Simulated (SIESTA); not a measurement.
Si: equation of state with LDA

Crystal: Si.

```
Si
1.0
    -3.32782    3.32782    3.32782
     3.32782   -3.32782    3.32782
     3.32782    3.32782   -3.32782
Si
8
Direct
  0.70311 0.70311 0.70311
  0.50000 0.00000 0.79689
  0.00000 0.79689 0.50000
  0.79689 0.50000 0.00000
  0.29689 0.29689 0.29689
  0.50000 0.00000 0.20311
  0.00000 0.20311 0.50000
  0.20311 0.50000 0.00000
```

This isn't the form of Si at room conditions, which is diamond.

```
Program             : SIESTA 5.4.2
Task                : equation of state
Functional          : LDA
Potentials or basis : PseudoDojo 0.4 standard (LDA files)
Basis               : DZP (energy shift 0.003 Ry)
Grid cutoff         : 500 Ry
Energy shift        : 0.003 Ry
k mesh              : 4 × 4 × 4
Occupations         : fermi-dirac, width 0.05 eV
Spin                : no spin polarisation
```

- Equilibrium volume: 17.95 Å³/atom
- Bulk modulus at fixed shape and positions: 103 GPa
- Pressure derivative of the bulk modulus: 4.4

Energy against volume, from the lowest point:
```csv
volume (Å³/atom),energy (meV/atom)
17.321,7.27
17.690,1.03
18.058,0.00
18.427,3.67
18.795,11.55
19.164,23.19
19.532,38.18
```

All runs of the series together: 6.6 min on 1 thread of Intel(R) Xeon(R) 6975P-C (Granite Rapids), with other jobs on the host.

Caveat: the cell was scaled at fixed shape and fractional positions, which overstates the stiffness of a crystal with free parameters, most of all of layers and chains; the basis of atomic orbitals isn't converged, which shifts pressures, moduli and gaps.
